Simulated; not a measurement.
# In: the change of largest V_zz and pressure with volume scale

Periodic Kohn-Sham DFT of a crystal at fixed atoms, scaled to volume_scale times the given cell; pressure positive in compression, energy less spherical unpolarised free atoms, largest_vzz the field gradient of largest size among the nuclei. The results are calculated, by an electronic-structure code.

The cell before it is scaled or strained (space group R-3m, No. 166):
```
In
1.0
      1.6696     0.9640     8.2075
     -1.6696     0.9640     8.2075
      0.0000    -1.9279     8.2075
In
3
Direct
  0.00000 0.00000 0.00000
  0.77801 0.77801 0.77801
  0.22199 0.22199 0.22199
```

Settings of every row: method all-electron PAW; functional PBE; relativity scalar; k mesh 14x14x14; filling fermi-dirac; smearing width 0.05 eV; nucleus gaussian.

Atom start moment: 0 on all atoms.

Limits: field gradient without spin-orbit coupling on heavy atoms; no gap: field gradients move with the k mesh; the cell comes from a prototype or a list of computed structures and needn't be the stable phase.

| row | volume scale | V (Å³/atom) | largest V_zz (1e21 V/m^2) | pressure (GPa) |
| --- | --- | --- | --- | --- |
| 1 | 0.94 | 24.834 | -0.501 | 4.807 |
| 2 | 0.96 | 25.362 | -0.495 | 3.65 |
| 3 | 0.98 | 25.891 | ? | ? |
| 4 | 0.99 | 26.155 | -0.487 | 2.15 |
| 5 | 1 | 26.419 | -0.484 | 1.706 |
| 6 | 1.01 | 26.683 | -0.482 | 1.287 |
| 7 | 1.02 | 26.947 | -0.479 | 0.891 |
| 8 | 1.04 | 27.476 | -0.473 | 0.167 |
| 9 | 1.06 | 28.004 | -0.467 | -0.478 |

Question: what largest V_zz and pressure should row 3 give?

Worked fit of largest V_zz. Take t = volume scale − 1. The shown rows have t = -0.06, -0.04, -0.01, 0, 0.01, 0.02, 0.04, 0.06. Their means are 0.0025 and -0.4835 1e21 V/m^2; the sums about the means are S_tt = 0.01095 and S_ty = 0.00306, whose ratio is the slope. Least squares give largest V_zz = −0.4842 + 0.279 × t 1e21 V/m^2. The rows lie off it by 0.000, 0.000, 0.000, 0.000, -0.001, 0.000, 0.000, 0.000. The withheld row has t = -0.02, so the fit gives −0.4842 + 0.279 × (-0.02) = -0.490 1e21 V/m^2.

The calculation gave -0.49 1e21 V/m^2. The fit meets it to the printed digit.

Worked fit of pressure. Take u = (V_r/V)^(2/3) − 1 with V_r = 26.551 Å³ an atom, which is twice the finite (Eulerian) strain; such expansions in the strain, on which the Birch-Murnaghan equation of state is built, carry the rest volume and the bulk modulus. The shown rows have u = 0.04558, 0.03101, 0.01007, 0.00333, -0.0033, -0.00982, -0.02257, -0.0349. Least squares give pressure = 1.4932 + 63.172 × u + 199.3 × u² + 215 × u³ GPa; a parabola predicts inner rows, each left out in turn, worse (root mean square 0.0034 against 0.0007 GPa). The rows lie off it by 0.000, 0.000, 0.000, 0.000, 0.000, -0.001, 0.001, 0.000. The pressure vanishes at u = -0.0257, or V = 27.61 Å³ an atom, and there the bulk modulus at fixed shape and fractions is B = −V dP/dV = (2/3)(1 + u) dP/du = 34.7 GPa. Letting shape and atoms relax would as a rule lower it, by much in layered, chain or molecular crystals. The withheld row has u = 0.01692, so the fit gives 1.4932 + 63.172 × (0.01692) + 199.3 × (0.01692)² + 215 × (0.01692)³ = 2.620 GPa.

The calculation gave 2.621 GPa. The fit lies 0.001 GPa (0.019 % of the column's range) below it, one unit of the last digit.

Timing: 9 timed runs behind this (inputs of 3 atoms) took 34 to 67 s of wall time each (median 56 s), on one thread of various AMD EPYC, Arm Neoverse and Intel Xeon processors. Launch command: `dft run input.yaml --threads 1 --pin off --max-ram 6144MiB --backend cpu --events-out ev --progress --plain --runs-dir out`. The hosts were shared, so the times are rough. The program was a development build.
